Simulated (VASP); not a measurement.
Crystal: GaP.

```
Ga P
1.0
     3.84172    0.00000    0.00000
    -1.92086    3.32703    0.00000
     0.00000    0.00000    6.33293
Ga P
2 2
Direct
  0.66667 0.33333 0.50005
  0.33333 0.66667 0.00005
  0.66667 0.33333 0.87395
  0.33333 0.66667 0.37395
```

Measurements of this composition are mostly on another form, of space group No. 216.

| Item | Value |
| --- | --- |
| Program | VASP 6.6.1 |
| Task | relaxation of cell and atoms |
| Functional | LDA |
| Potentials or basis | VASP PAW LDA potentials, release 64 (Ga_d, P) |
| Cutoff | 520 eV |
| k mesh | 9 × 9 × 6 |
| Occupations | gaussian, width 0.02 eV |
| Spin | no spin polarisation |

At the start: pressure -2.7 GPa; volume 20.24 Å³/atom.

Question: Where does the relaxation end?

Answer: Over 13 steps the energy falls by 5.4 meV/atom and the volume is 19.60 Å³/atom (-3.2 %); space group P6_3mc (No. 186, to 0.05 Å).

The path:
```csv
step,energy change (eV),largest force (eV/Å),pressure (GPa),volume (Å³)
1,0.0000,0.0085,-2.71,80.94
2,-0.0144,0.0213,1.68,77.00
3,-0.0217,0.0096,-0.01,78.42
4,-0.0217,0.0102,0.04,78.38
5,-0.0217,0.0014,-0.06,78.42
6,-0.0217,0.0037,0.01,78.41
7,-0.0217,0.0016,-0.02,78.42
8,-0.0217,0.0030,-0.02,78.42
9,-0.0217,0.0001,-0.03,78.40
10,-0.0217,0.0033,0.02,78.38
11,-0.0217,0.0007,-0.02,78.40
12,-0.0217,0.0022,0.04,78.39
13,-0.0217,0.0003,0.01,78.39
```

Final structure:
```
CELL_PARAMETERS angstrom
3.80001 0.00000 0.00000
-1.90001 3.29091 0.00000
0.00000 0.00000 6.26872
ATOMIC_POSITIONS crystal
Ga 0.66667 0.33333 0.50013
Ga 0.33333 0.66667 0.00013
P 0.66667 0.33333 0.87387
P 0.33333 0.66667 0.37387
```

Caveat: an odd mesh through Γ misses points on the zone boundary, where band edges often lie.

Time and hardware: the LDA cell relaxation behind this (4 atoms in its input) took 11 min of wall time on one MPI rank of Intel Xeon Platinum 8259CL (Skylake/Cascade Lake). The command was `mpirun -np 1 vasp_std > vasp.out`. The host was shared with other jobs.
